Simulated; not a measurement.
Guessed and relaxed cells of InSb

A trial structure of InSb was built thus: species swapped into a database cell of WC (P-6m2, No. 187), with Sb on the W sites and In on the C sites. Its size is a rough estimate.

start.cif

```cif
data_structure
_symmetry_space_group_name_H-M 'P-6m2'
_symmetry_Int_Tables_number 187
_cell_length_a 3.7623
_cell_length_b 3.7623
_cell_length_c 3.6718
_cell_angle_alpha 90.000
_cell_angle_beta 90.000
_cell_angle_gamma 120.000
_cell_volume 45.01
loop_
_atom_site_label
_atom_site_type_symbol
_atom_site_symmetry_multiplicity
_atom_site_Wyckoff_symbol
_atom_site_fract_x
_atom_site_fract_y
_atom_site_fract_z
_atom_site_occupancy
In1 In 1 f 0.66667 0.33333 0.50000 1
Sb1 Sb 1 a 0.00000 0.00000 0.00000 1
```

Level of theory: DFT PBE, scalar-relativistic, plane waves, PAW. Cutoff 420 eV, Gaussian smearing, Γ-centred meshes. Cell and atoms relax first on a coarse mesh and then on a finer one. In between, the cell is made exact in the group found at 0.06 Å. In metals the finer mesh still leaves noise of several meV/atom or more. The steps can't lower the symmetry of their start. No spin polarisation.

end.cif

```cif
data_structure
_symmetry_space_group_name_H-M 'P-6m2'
_symmetry_Int_Tables_number 187
_cell_length_a 4.2968
_cell_length_b 4.2968
_cell_length_c 3.7734
_cell_angle_alpha 90.000
_cell_angle_beta 90.000
_cell_angle_gamma 120.000
_cell_volume 60.33
loop_
_atom_site_label
_atom_site_type_symbol
_atom_site_symmetry_multiplicity
_atom_site_Wyckoff_symbol
_atom_site_fract_x
_atom_site_fract_y
_atom_site_fract_z
_atom_site_occupancy
In1 In 1 f 0.66667 0.33333 0.50000 1
Sb1 Sb 1 a 0.00000 0.00000 0.00000 1
```

The symmetry stays P-6m2 (No. 187). The end has the tungsten carbide type. The volume per atom grows by 34.0 %, from 22.5 to 30.2 Å³. The shortest distance goes from 2.84 Å (In–Sb) to 3.12 Å (In–Sb). The ratio c/a of the conventional cell changes by a factor of 0.90. The energy falls by about 0.38 eV/atom (the start's value is from the coarse mesh).

| Property | Result |
| --- | --- |
| Volume per atom | 30.17 Å³ |
| Density | 6.51 g/cm³ |
| Energy over the elements | +0.07 eV/atom |
| Gap on the 18×18×14 mesh of the 2-atom cell | 0 eV (a metal) |

Formation energies are uncorrected and refer to the elements' standard structures at the same level. A positive value: parting into the elements would lower its energy.

The last run used Gaussian smearing of 0.10 eV. Spin–orbit coupling, which can matter for Sb, is left out. Symmetry constrained the relaxation, so the result can be a saddle point. In all, the 3 runs took 2.5 min on 1 thread of Intel(R) Xeon(R) 6975P-C (Granite Rapids), with other jobs on the host. Another cell of InSb relaxed alike, in F-43m (a cell as deposited in COD), lies 203 meV/atom lower, so this cell isn't the stable form at this level.
